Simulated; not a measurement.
# AlGaP2: the cost of one run

Code: an electronic-structure code. Linear response, PAW datasets, plane waves. Spin-unpolarised throughout; all numbers are computed.

## Step 1: Starting point

The cell was relaxed beforehand with PBEsol.

The symmetry is P-4m2 (No. 115, tetragonal); a = 3.861 Å, c = 5.446 Å in the conventional setting, 20.30 Å³ an atom. Near Al stand 4 P at 2.36 Å; near Ga stand 4 P at 2.36 Å; near P stand 2 Ga at 2.36 Å and 2 Al at 2.36 Å.

Structure file:

```
Al Ga P
1.0
     3.86078    0.00000    0.00000
     0.00000    3.86078    0.00000
     0.00000    0.00000    5.44648
Al Ga P
1 1 2
Direct
  0.50000 0.50000 0.50000
  0.00000 0.00000 0.00000
  0.00000 0.50000 0.24974
  0.50000 0.00000 0.75026
```

## Step 2: Zone-centre modes, PBEsol

The input, input.yaml:

```yaml
crystal:
  lattice:
    - [3.8607849551, 0.0, 0.0]
    - [0.0, 3.8607849551, 0.0]
    - [0.0, 0.0, 5.4464836097]
  atoms:
    - { symbol: Al, position: [0.5, 0.5, 0.5] }
    - { symbol: Ga, position: [0.0, 0.0, 0.0] }
    - { symbol: P, position: [0.0, 0.5, 0.2497354419] }
    - { symbol: P, position: [0.5, 0.0, 0.7502645581] }
kpoints:
  mp_grid: { grid: [6, 6, 4] }
hamiltonian:
  xc: pbesol
scf:
  occupations: { method: fixed }
phonons:
  method: dfpt
  dielectric: true
  qpoints: [[0, 0, 0]]
  rigid_motions: translations
```

Started as:

```console
$ dft run input.yaml --threads 2 --pin off --max-ram 2211MiB --backend cpu --events-out ev --progress --plain --runs-dir out
```

What time and memory should one allow on 2 threads of Arm Neoverse N1, shared host?

About 3.3 min, with a peak of 0.94 GiB.
